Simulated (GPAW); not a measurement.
## AlAs: equation of state with RPBE+D3

Crystal: AlAs.

```xyz
2
Lattice="4.0028 0.0000 0.0000 2.0014 3.4665 0.0000 2.0014 1.1555 3.2683" Properties=species:S:1:pos:R:3 pbc="T T T"
As    6.0042    3.4665    2.4512
Al    0.0000    0.0000    0.0000
```

* Program: GPAW 26.7.0
* Task: equation of state
* Functional: RPBE
* Dispersion: D3
* Potentials or basis: the program's PAW data sets (release 1.2.1) made for this functional
* Cutoff: 600 eV
* Basis: pw
* k mesh: 8 × 8 × 8
* Occupations: fermi-dirac, width 0.05 eV
* Spin: no spin polarisation

```yaml
Equilibrium_volume: 23.25 Å³/atom
Bulk_modulus: 71 GPa
Pressure_derivative_of_the_bulk_modulus: 4.3
```

Energy against volume, from the lowest point:
```csv
volume (Å³/atom),energy (meV/atom)
21.314,41.33
21.768,23.27
22.221,10.71
22.675,3.12
23.128,0.00
23.582,0.92
24.035,5.47
```

Wall time 73 s on 1 thread of Arm Neoverse V1, with other jobs on the host, peak memory 0.2 GiB.

Zero-point motion and thermal expansion aren't in these numbers.
